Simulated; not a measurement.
CrCuO2: convergence with k mesh

Crystal: CrCuO2.

```
Cu Cr O
1.0
     1.48670    0.85835    5.70000
    -1.48670    0.85835    5.70000
     0.00000   -1.71669    5.70000
Cu Cr O
1 1 2
Cartesian
  -0.0255 -0.0314 0.0164
  0.0163 0.0197 8.5332
  -0.0063 0.0146 15.2501
  -0.0175 0.0195 1.8308
```

The cell isn't the ideal one: atoms moved at random, drawn with an rms of 0.05 Å.

| Quantity | Value |
| --- | --- |
| Program | unnamed code |
| Task | convergence study |
| Functional | r2SCAN |
| Potentials or basis | built-in PAW |
| Cutoff | 500 eV (not typed: the program's choice for these potentials) |
| k mesh | 3 × 3 × 3 |
| Occupations | methfessel-paxton, width 0.1 eV |
| Spin | collinear spin, ferromagnetic start |
| Starting moments | [0.6, 3.0, 0.0, 0.0] μB |

These are the settings of the first run; the series varies k mesh, with any setting tied to it.

Hardware: 2 threads of Intel(R) Xeon(R) Processor @ 2.50GHz (Skylake/Cascade Lake), on a shared host.

| k mesh | energy less the tightest run, at zero smearing (meV/atom) | pressure (GPa) | largest force (eV/Å) | absolute moment (μB) | gap on the mesh (eV) | SCF cycles | CPU time (s) | peak memory (GiB) |
| --- | --- | --- | --- | --- | --- | --- | --- | --- |
| 3 × 3 × 3 | -4.80 | -0.96 | 0.724 | 3.06 | 1.787 | 15 | 38 | 0.47 |
| 4 × 4 × 4 | 3.47 | -0.14 | 0.720 | 3.05 | 1.919 | 15 | 66 | 0.52 |
| 5 × 5 × 5 | -0.06 | -0.38 | 0.721 | 3.05 | 1.952 | 15 | 99 | 0.57 |
| 6 × 6 × 6 | 0.07 | -0.34 | 0.721 | 3.05 | 1.751 | 15 | 150 | 0.66 |
| 8 × 8 × 8 | 0.00 | -0.35 | 0.721 | 3.05 | 1.827 | 15 | 340 | 0.97 |
| 9 × 9 × 9 | 0.00 | -0.35 | 0.721 | 3.05 | 1.718 | 15 | 490 | 1.2 |
| 12 × 12 × 12 | 0.00 | -0.35 | 0.721 | 3.05 | 1.714 | 15 | 1100 | 2.2 |
| 14 × 14 × 14 | 0.00 | -0.35 | 0.721 | 3.05 | 1.715 | 15 | 1700 | 3.2 |

Against the tightest run, the energy stays within 1 meV/atom from 5 × 5 × 5 on; the pressure stays within 0.1 GPa from 5 × 5 × 5 on; the largest force stays within 0.005 eV/Å from 3 × 3 × 3 on; the absolute moment stays within 0.02 μB from 3 × 3 × 3 on; the gap on the mesh stays within 0.01 eV from 9 × 9 × 9 on. Meshes of other sizes hit other points, so gaps and Fermi surfaces needn't settle smoothly. The tightest run that finished is the yardstick and may itself not be fully converged.

Caveat, for the tightest run too: the magnetic or orbital state may not be the lowest; only a ferromagnetic start was run, and an antiferromagnetic order may lie lower in energy; the PAW data sets come from PBE, with cores solved anew for the run's functional, which leaves a small shift of forces and pressure.
